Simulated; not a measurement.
Input and command of a plane-wave DFT calculation:

```yaml
crystal:
  lattice:
    - [2.5830753507, 2.5830753507, 0.0]
    - [-2.5830753507, 2.5830753507, 0.0]
    - [0.0, 0.0, 5.1661507014]
  atoms:
    - { symbol: Zr, position: [0.0, 0.0, 0.0] }
    - { symbol: Zr, position: [0.5, 0.5, 0.5] }
    - { symbol: S, position: [0.5, 0.5, 0.0] }
    - { symbol: S, position: [0.0, 0.0, 0.5] }
basis:
  ecutwfc: 420
kpoints:
  mp_grid: { grid: [14, 14, 10] }
hamiltonian:
  xc: pbesol
scf:
  occupations: { method: gaussian, width: 0.1 }
output:
  forces: true
  stress: true
  eigenvalues: true
```

```bash
dft run input.yaml --threads 1 --pin off --max-ram 2560MiB --backend cpu --events-out ev --progress --plain --runs-dir out
```

Processor: Arm Neoverse V1, 1 thread, on a host shared with other jobs.

Task: How long does it run, and how much memory does it take?

Result: About 21 s on 1 thread of Arm Neoverse V1 (shared host), peak memory 0.54 GiB. It solves 22 bands at 216 k points (the mesh reduced by the symmetry that the task leaves, which can be less than the crystal's) with about 1337 plane waves, in 6 SCF iterations.
